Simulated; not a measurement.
# Te2Pd (Merenskyite) (P-3m1): relaxation of cell and atoms with LDA

Aim: the relaxation of cell and atoms of Te2Pd (Merenskyite) with LDA.

Everything below comes from runs of the program. Logs are shortened: lines on timing, memory, paths and dates and some standing lists are left out, and cuts for length are marked.

## 1. Starting point

Symmetry: P-3m1, No. 164, trigonal system. Conventional cell: a = 4.037 Å, b = 4.037 Å, c = 5.126 Å, α = 90.00°, β = 90.00°, γ = 120.00°. Around Te (site symmetry 3m) lie 3 Pd at 2.66 Å. Around Pd (site symmetry -3m) lie 6 Te at 2.66 Å.

## 2. Relaxation of cell and atoms, LDA

Input file input.yaml:

```yaml
crystal:
  lattice:
    - [4.0365, 0.0, 0.0]
    - [-2.01825, 3.4957115424, 0.0]
    - [0.0, 0.0, 5.1262]
  atoms:
    - { symbol: Te, position: [0.6666666667, 0.3333333333, 0.75] }
    - { symbol: Te, position: [0.3333333333, 0.6666666667, 0.25] }
    - { symbol: Pd, position: [0.0, 0.0, 0.0] }
hamiltonian:
  xc: lda
  pseudopotentials: { kind: paw }
kpoints:
  mp_grid: { grid: [8, 8, 5] }
scf:
  occupations: { method: fermi_dirac, width: 0.05 }
output:
  forces: true
  stress: true
  write_density: true
  write_potential: true
  elf: true
  volumetric_format: npy
relax:
  f_tol: 0.01
  max_steps: 40
  cell: { stress_tol: 0.05 }
```

Potentials or basis: built-in PAW.

Run with:

```
$ dft run input.yaml --threads 2 --pin off --max-ram 5632MiB --backend cpu --events-out ev --progress --plain --runs-dir out
```

The log of the run:

```text
Warning: RAYON_NUM_THREADS=2 ignored (pool sized by the plan → 2); use --threads N
Engine: dft, x86_64-unknown-linux-gnu
Pseudopotentials: kind: paw
Pseudopotential: Te, paw, valence charge 16, recommended cutoff 420 eV (normal), Te.paw
Pseudopotential: Pd, paw, valence charge 18, recommended cutoff 420 eV (normal), Pd.paw
Functional definition: SPW92
  exchange = slater_x
  correlation = pw_c
Crystal: 3 atoms, lattice volume = 72.333 Å³
Basis set: ecut = 420 eV, 1409 PW (Γ)
Bands: 30, of which v1, the nominal top of the filled ones, is band 25 counted from 1 (24 counted from 0)
Symmetry: 12 space group operations
Space group: P-3m1 (ITA 164), of the structure as read, at distance tolerance 4.2e-5 Å
k-points: 40 of 320
Non-local potential: Te, projectors of the file, l = 0: 2, l = 1: 2, l = 2: 2, l = 3: 2
Non-local potential: Pd, projectors of the file, l = 0: 2, l = 1: 2, l = 2: 2, l = 3: 1
PAW form: soft (Blöchl's): semilocal exchange-correlation on the pseudo side does not see the compensation charge
PAW frozen core: Te, regenerated for the run's functional, and the local potential with it (the file was generated under x = pbe(κ = 0.804, μ = 0.2195149727645171), c = pbe(β = 0.06672455060314922))
PAW frozen core: Pd, regenerated for the run's functional, and the local potential with it (the file was generated under x = pbe(κ = 0.804, μ = 0.2195149727645171), c = pbe(β = 0.06672455060314922))
PAW one-centre angular grid: Te, 590 points (default); XC on 64 Gauss nodes
PAW one-centre angular grid: Pd, 590 points (default); XC on 64 Gauss nodes
Initial density: superposition of atomic densities (neutral atoms: chi_scale 0, normalization atom), corrected by the library's trained network
Initial wavefunctions: pseudopotential atomic-orbital guess
Functional: x = slater, c = lda
SCF iter   1: F=—  HF=-20500.085128 eV  |F-HF|=—  |Δ(HF+E_count)|=         —  Δρ=9.34e-3  dr2=6.77e-2  ethr=1.77e-3  ⟨swp⟩=6.5  Hψ=5277  notcnv=0
preconditioner: auto → LDOS  [metal: Δε(μ)=0.033 eV  Ē_g=8.950 eV  σ=0.050 eV  W_gap=0.16  n_scr=22 (ndim 8)  ℏωp=20.5 eV  f_vac=0.014  D(μ)=1.88/eV (n_scr^D=8)  β→1.0]
SCF iter   2: F=—  HF=-20500.075769 eV  |F-HF|=—  |Δ(HF+E_count)|=   9.36e-3  Δρ=3.25e-3  dr2=6.26e-3  ethr=1.35e-4  ⟨swp⟩=3.0  Hψ=2681  notcnv=0  defer=4
SCF iter   3: F=—  HF=-20500.073224 eV  |F-HF|=—  |Δ(HF+E_count)|=   2.55e-3  Δρ=1.52e-3  dr2=1.59e-3  ethr=1.25e-5  ⟨swp⟩=2.0  Hψ=2392  notcnv=0  defer=4
SCF iter   4: F=—  HF=-20500.072819 eV  |F-HF|=—  |Δ(HF+E_count)|=   4.05e-4  Δρ=4.35e-4  dr2=1.33e-4  ethr=3.18e-6  ⟨swp⟩=2.0  Hψ=2032  notcnv=0  defer=4
SCF iter   5: F=—  HF=-20500.072781 eV  |F-HF|=—  |Δ(HF+E_count)|=   3.82e-5  Δρ=7.52e-5  dr2=3.59e-6  ethr=2.67e-7  ⟨swp⟩=2.0  Hψ=1958  notcnv=0  defer=4
SCF iter   6: F=—  HF=-20500.072780 eV  |F-HF|=—  |Δ(HF+E_count)|=   3.55e-7  Δρ=1.00e-5  dr2=6.80e-8  ethr=2.00e-10  ⟨swp⟩=8.0  Hψ=8460  notcnv=0
SCF iter   7: F=-20500.072780 eV  HF=-20500.072780 eV  |F-HF|=1.82e-11  |Δ(HF+E_count)|=   4.60e-9  Δρ=1.60e-6  dr2=1.52e-9  ethr=1.36e-10  ⟨swp⟩=6.5  Hψ=7186  notcnv=0
SCF 1 converged in 7 iterations: F = -20500.072780 eV  dr2 = 1.52e-9
relax step   1: F+E_penalty+E_count = -20500.07278016 eV  Δ(F+E_penalty+E_count) = +0.000e0 eV  max|allowed force component| = 5.589e-1 eV/Å  Δτ_max = 0.0000 Å  P = +0.322 GPa  Ω = 72.333 Å³  (7 SCF iters, dr2 threshold 1.00e-7 eV, accepted)
Crystal: 3 atoms, lattice volume = 68.715 Å³
Basis set: ecut = 420 eV, 1397 PW (Γ)
Initial density: handed on by an earlier stage of this run
Initial wavefunctions: those handed on with the density
iter 1 solved again at ethr=4.00e-5 eV; its pass at ethr=3.10e-3 eV (dr2=2.00e-2 eV) is discarded
SCF iter   1: F=—  HF=-20500.035635 eV  |F-HF|=—  |Δ(HF+E_count)|=         —  Δρ=7.93e-3  dr2=1.97e-2  ethr=4.00e-5  ⟨swp⟩=1.7  Hψ=7006  notcnv=0
preconditioner: auto → Kerker (q_TF=auto, 2.587 Å⁻¹)  [metal: Δε(μ)=0.016 eV  Ē_g=8.936 eV  σ=0.050 eV  W_gap=0.08  n_scr=22 (ndim 8)  ℏωp=21.0 eV  f_vac=0.001  D(μ)=1.57/eV (n_scr^D=8)]
SCF iter   2: F=—  HF=-20500.033037 eV  |F-HF|=—  |Δ(HF+E_count)|=   2.60e-3  Δρ=4.28e-3  dr2=7.18e-3  ethr=3.94e-5  ⟨swp⟩=1.0  Hψ=1200  notcnv=0
SCF iter   3: F=—  HF=-20500.032078 eV  |F-HF|=—  |Δ(HF+E_count)|=   9.59e-4  Δρ=8.33e-4  dr2=6.46e-4  ethr=1.44e-5  ⟨swp⟩=1.8  Hψ=1998  notcnv=0
SCF iter   4: F=—  HF=-20500.031974 eV  |F-HF|=—  |Δ(HF+E_count)|=   1.04e-4  Δρ=1.98e-4  dr2=5.14e-5  ethr=1.29e-6  ⟨swp⟩=1.2  Hψ=1278  notcnv=0
SCF iter   5: F=—  HF=-20500.031958 eV  |F-HF|=—  |Δ(HF+E_count)|=   1.55e-5  Δρ=7.11e-5  dr2=6.47e-6  ethr=1.03e-7  ⟨swp⟩=2.0  Hψ=1425  notcnv=0
SCF iter   6: F=—  HF=-20500.031958 eV  |F-HF|=—  |Δ(HF+E_count)|=   6.90e-7  Δρ=2.01e-5  dr2=4.90e-7  ethr=1.29e-8  ⟨swp⟩=2.3  Hψ=1539  notcnv=0
SCF iter   7: F=-20500.031958 eV  HF=-20500.031958 eV  |F-HF|=5.83e-8  |Δ(HF+E_count)|=   1.07e-7  Δρ=6.88e-6  dr2=6.37e-8  ethr=6.00e-10  ⟨swp⟩=9.1  Hψ=8051  notcnv=0
SCF 2 converged in 7 iterations: F = -20500.031958 eV  dr2 = 6.37e-8
relax step   2: F+E_penalty+E_count = -20500.03195762 eV  Δ(F+E_penalty+E_count) = +4.082e-2 eV  max|allowed force component| = 8.854e-1 eV/Å  Δτ_max = 0.2000 Å  P = -0.555 GPa  Ω = 68.715 Å³  energy of the carried Pulay correction = +1.017e-3 eV  (7 SCF iters, dr2 threshold 3.00e-7 eV, rejected (line search))
Crystal: 3 atoms, lattice volume = 70.863 Å³
[... 26 lines left out ...]
Crystal: 3 atoms, lattice volume = 70.208 Å³
iter 1 solved again at ethr=1.72e-8 eV; its pass at ethr=3.10e-3 eV (dr2=8.62e-6 eV) is discarded
SCF iter   1: F=—  HF=-20500.121604 eV  |F-HF|=—  |Δ(HF+E_count)|=         —  Δρ=1.05e-4  dr2=9.56e-6  ethr=1.72e-8  ⟨swp⟩=2.9  Hψ=5908  notcnv=0
preconditioner: auto → Kerker (q_TF=auto, 2.578 Å⁻¹)  [metal: Δε(μ)=0.033 eV  Ē_g=9.003 eV  σ=0.050 eV  W_gap=0.16  n_scr=22 (ndim 8)  ℏωp=20.8 eV  f_vac=0.006  D(μ)=1.75/eV (n_scr^D=8)]
SCF iter   2: F=—  HF=-20500.121603 eV  |F-HF|=—  |Δ(HF+E_count)|=   1.06e-6  Δρ=6.11e-5  dr2=3.73e-6  ethr=1.72e-8  ⟨swp⟩=1.0  Hψ=1200  notcnv=0
SCF iter   3: F=—  HF=-20500.121603 eV  |F-HF|=—  |Δ(HF+E_count)|=   7.04e-7  Δρ=9.78e-6  dr2=1.28e-7  ethr=7.46e-9  ⟨swp⟩=1.6  Hψ=1244  notcnv=0
iter 4 did not close the SCF: its close was put off for the readings that it lacked (scf_convergence_deferred on its scf_iter line)
SCF iter   4: F=-20500.121603 eV  HF=-20500.121603 eV  |F-HF|=3.95e-9  |Δ(HF+E_count)|=   1.18e-8  Δρ=3.58e-6  dr2=8.56e-9  ethr=2.56e-10  ⟨swp⟩=2.0  Hψ=1505  notcnv=0
iter 5 did not close the SCF: its close was put off for the readings that it lacked (scf_convergence_deferred on its scf_iter line)
SCF iter   5: F=-20500.121603 eV  HF=-20500.121603 eV  |F-HF|=3.42e-10  |Δ(HF+E_count)|=   1.04e-9  Δρ=9.81e-7  dr2=1.15e-9  ethr=1.71e-11  ⟨swp⟩=2.0  Hψ=1503  notcnv=0
SCF iter   6: F=-20500.121603 eV  HF=-20500.121603 eV  |F-HF|=4.37e-11  |Δ(HF+E_count)|=  1.02e-10  Δρ=2.77e-7  dr2=1.13e-10  ethr=2.30e-12  ⟨swp⟩=5.4  Hψ=6214  notcnv=0
SCF 5 converged in 6 iterations: F = -20500.121603 eV  dr2 = 1.13e-10
relax step   5: F+E_penalty+E_count = -20500.12160259 eV  Δ(F+E_penalty+E_count) = -1.699e-5 eV  max|allowed force component| = 5.901e-4 eV/Å  Δτ_max = 0.0022 Å  P = +0.003 GPa  Ω = 70.208 Å³  energy of the carried Pulay correction = +5.909e-4 eV  (6 SCF iters, dr2 threshold 1.02e-8 eV, accepted)
Initial wavefunctions: pseudopotential atomic-orbital guess (no wavefunctions were taken with the density)
iter 1 solved again at ethr=3.88e-8 eV; its pass at ethr=3.10e-3 eV (dr2=1.94e-5 eV) is discarded
SCF iter   1: F=—  HF=-20500.121020 eV  |F-HF|=—  |Δ(HF+E_count)|=         —  Δρ=3.59e-5  dr2=1.38e-7  ethr=3.88e-8  ⟨swp⟩=4.2  Hψ=8797  notcnv=0
preconditioner: auto → Kerker (q_TF=auto, 2.578 Å⁻¹)  [metal: Δε(μ)=0.033 eV  Ē_g=9.002 eV  σ=0.050 eV  W_gap=0.16  n_scr=22 (ndim 8)  ℏωp=20.8 eV  f_vac=0.006  D(μ)=1.75/eV (n_scr^D=8)]
SCF iter   2: F=—  HF=-20500.121018 eV  |F-HF|=—  |Δ(HF+E_count)|=   1.23e-6  Δρ=1.81e-5  dr2=3.62e-8  ethr=2.77e-10  ⟨swp⟩=2.0  Hψ=1991  notcnv=0
SCF iter   3: F=—  HF=-20500.121018 eV  |F-HF|=—  |Δ(HF+E_count)|=   2.26e-9  Δρ=3.97e-6  dr2=3.90e-9  ethr=7.24e-11  ⟨swp⟩=2.0  Hψ=1672  notcnv=0
SCF iter   4: F=—  HF=-20500.121018 eV  |F-HF|=—  |Δ(HF+E_count)|=  6.58e-10  Δρ=3.91e-7  dr2=1.30e-10  ethr=7.80e-12  ⟨swp⟩=2.0  Hψ=1633  notcnv=0
iter 5 did not close the SCF: its close was put off for the readings that it lacked (scf_convergence_deferred on its scf_iter line)
SCF iter   5: F=-20500.121018 eV  HF=-20500.121018 eV  |F-HF|=3.64e-12  |Δ(HF+E_count)|=  4.73e-11  Δρ=1.22e-7  dr2=1.39e-11  ethr=1.00e-12  ⟨swp⟩=1.1  Hψ=1210  notcnv=0
SCF iter   6: F=-20500.121018 eV  HF=-20500.121018 eV  |F-HF|=0.00e0  |Δ(HF+E_count)|=    0.00e0  Δρ=4.02e-8  dr2=2.29e-12  ethr=1.00e-12  ⟨swp⟩=5.0  Hψ=5248  notcnv=0
SCF 6 converged in 6 iterations: F = -20500.121018 eV  dr2 = 2.29e-12
relax step   6: F+E_penalty+E_count = -20500.12101836 eV  Δ(F+E_penalty+E_count) = +5.842e-4 eV  max|allowed force component| = 5.510e-4 eV/Å  Δτ_max = 0.0000 Å  P = +0.003 GPa  Ω = 70.208 Å³  stress off target by 1.10e-2 GPa  SCF on the basis re-selected at this cell (its energy is not comparable with the rows above)  (6 SCF iters)
basis re-selected at this cell: Δ(F+E_penalty+E_count) = +5.842e-4 eV, ΔP = -0.000 GPa vs the last step (what re-selecting the basis moved, of the pressure what is left beyond the Pulay correction that the steps carried, after the strain that the cell walked since its last selection, with what the two solves' SCF thresholds leave and, on support functions, any second-order correction that the steps lacked; it is no measure of the basis error at this ecutwfc). This SCF's stress stands 1.10e-2 GPa from its target on what of the cell is left free (relax.cell.stress_tol is 5.00e-2 GPa) and its largest allowed force component is 5.51e-4 eV/Å (relax.f_tol is 1.00e-2 eV/Å): within both
SCF converged after 6 iterations
Free energy (F): -20500.121018 eV
Harris-Foulkes:  -20500.121018 eV  (|F-HF|=0.00e0)
Internal energy: -20500.106673 eV  (E = F + TS)
E sigma→0 (E₀):  -20500.113846 eV
Entropy (-TS):   -0.014346 eV (-4.782 meV/atom)
Fermi energy:    13.345745 eV
--- Per-component energies (eV) ---
  E_band       = -665.371292
  E_kinetic    = 880.512072
  E_local      = -4615.905945  (includes V_loc(G=0)·N_el)
  E_nonlocal   = -387.051059
  E_hartree    = 2489.305655
  E_xc         = -417.602624
  E_vxc        = -423.967047  (∫ρ·V_xc dr)
  E_paw        = -12643.227399  (= ΣΔE_a)
  E_vpaw       = -1097.570454  (= ΣTr[D̂ρ^β])
  E_aug_tail   = -0.000207  (compensation charges beyond the density's cutoff)
  E_ewald      = -5808.175222
  E_core_change = 2.038056  (= ΣΔE_core)
  E_smearing   = -0.014346  (= −TS)
  E_closure    = 0.000000  (closes the sum)
  Σ components = -20500.121018   (vs F -20500.121018, Δ=0.00e0)
--- Forces (eV/Å), atoms counted from 1 ---
  atom   1  Te     0.00000000    -0.00000000     0.00055100
  atom   2  Te    -0.00000000     0.00000000    -0.00055100
  atom   3  Pd     0.00000000     0.00000000     0.00000000
  max |Σ_I F_I| component: 5.78e-19 eV/Å
--- Stress (GPa, compression-positive) ---
        0.010135      -0.000000      -0.000000
       -0.000000       0.010135       0.000000
       -0.000000       0.000000      -0.011043
  P = ⅓ Tr σ = 0.0031 GPa (0.031 kbar)
--- Band table (eV; the first three rows and the last of 40) ---
  k-point 0: bands = ["-71.7583", "-37.5827", "-37.5827", "-37.5081", "-23.9357", "-23.9357", "-23.9268", "-23.9184", "-23.9028", "-23.9028", "-23.8935", "-23.8935", "-23.8930", "-23.8930", "-0.5353", "3.0360", "6.9800", "8.0842", "8.0842", "9.7954", "9.7954", "10.8902", "13.2379", "13.2379", "13.9495", "13.9495", "15.2793", "16.2722", "18.5570", "19.7813"]
  k-point 1: bands = ["-71.7583", "-37.5827", "-37.5827", "-37.5081", "-23.9336", "-23.9336", "-23.9266", "-23.9186", "-23.9071", "-23.9071", "-23.8935", "-23.8935", "-23.8908", "-23.8908", "-0.3258", "2.3830", "7.7661", "8.1252", "8.1252", "9.7820", "9.7820", "10.9466", "12.7892", "12.7892", "14.3712", "14.5156", "14.5156", "16.6229", "19.1184", "19.4484"]
  k-point 2: bands = ["-71.7583", "-37.5827", "-37.5827", "-37.5081", "-23.9291", "-23.9291", "-23.9261", "-23.9189", "-23.9138", "-23.9138", "-23.8937", "-23.8937", "-23.8885", "-23.8885", "0.2881", "1.2515", "8.1943", "8.1943", "9.0111", "9.7642", "9.7642", "11.1987", "12.3706", "12.3706", "12.8352", "15.1922", "15.1922", "17.6570", "18.9227", "18.9227"]
  k-point 39: bands = ["-71.7582", "-37.5853", "-37.5845", "-37.5079", "-23.9298", "-23.9294", "-23.9274", "-23.9123", "-23.9105", "-23.9098", "-23.8935", "-23.8917", "-23.8914", "-23.8892", "1.6736", "1.8791", "7.3218", "7.5506", "8.5833", "9.2169", "9.6097", "9.9130", "10.0561", "10.6448", "10.9311", "15.2586", "15.8387", "19.6990", "19.7989", "21.1057"]
--- Relaxed structure (5 steps of the walk, 4 accepted, 1 SCFs on fresh bases) ---
  F+E_penalty+E_count = -20500.12101836 eV   max|allowed force component| = 5.510e-4 eV/Å   (the final SCF, on the basis selected at the relaxed cell)
  cell:  # Å, volume = 70.2075 Å³
    - [4.007498089002718, -9.484519509564992e-34, -6.7130129859991105e-18]
    - [-2.003749044501359, 3.4705951506939448, 3.3565064929995537e-18]
    - [-8.525268715151724e-18, -2.6459454542498165e-33, 5.047848122295844]
  atoms:
    - { symbol: Te, position: [0.6666666666666665, 0.33333333333333337, 0.7331428985778584] }
    - { symbol: Te, position: [0.33333333333333337, 0.6666666666666667, 0.26685710142214153] }
    - { symbol: Pd, position: [2.9441488128033354e-34, 3.2138210507450665e-35, -7.418412301374843e-68] }
```

Wall time 25 s (2 threads of Intel Xeon at 2.50GHz (Skylake/Cascade Lake), shared host); peak memory 0.43 GiB.

What came out:

```yaml
Free_energy: -20500.1210 eV
Relaxed_volume: 23.40 Å³/atom
Relaxed_cell: a = 4.007 Å, b = 4.007 Å, c = 5.048 Å, α = 90.00°, β = 90.00°, γ = 120.00°
Space_group_after_relaxing_to_0.05_Å: P-3m1 (No. 164)
Energy_gained_by_relaxing: 16.1 meV/atom
Ionic_steps: 5
Pressure_after_relaxing: 0.0 GPa
Band_gap_on_the_k_mesh: none (metal or under the smearing width)
```

Step by step:
```tsv
step	energy change (eV)	largest force (eV/Å)	volume (Å³)
1	0.0000	0.5589	72.33
2	-0.0472	0.0072	70.86
3	-0.0488	0.0128	70.14
4	-0.0488	0.0006	70.21
5	-0.0482	0.0006	70.21
```

Final structure:
```xyz
3
Lattice="4.0075 0.0000 0.0000 -2.0037 3.4706 0.0000 0.0000 0.0000 5.0478" Properties=species:S:1:pos:R:3 pbc="T T T"
Te    2.0037    1.1569    3.7008
Te    0.0000    2.3137    1.3471
Pd    0.0000    0.0000    0.0000
```

Levels at points of the mesh, in eV from the Fermi level:
| k point | band 21 | band 22 | band 23 | band 24 | band 25 | band 26 | band 27 | band 28 | band 29 | band 30 |
| --- | --- | --- | --- | --- | --- | --- | --- | --- | --- | --- |
| (0.00, 0.00, 0.00) | -3.55 | -2.46 | -0.11 | -0.11 | 0.60 | 0.60 | 1.93 | 2.93 | 5.21 | 6.44 |
| (0.00, -0.50, 0.00) | -3.31 | -3.30 | -3.23 | -2.98 | -2.47 | -0.03 | 2.47 | 3.93 | 5.94 | 6.21 |

Caveat: the plane-wave basis is chosen anew once the cell has moved, so the energies of steps on either side of that aren't comparable; the PAW data sets come from PBE, with cores solved anew for the run's functional, which leaves a small shift of forces and pressure. LDA usually gives volumes a few per cent too small.
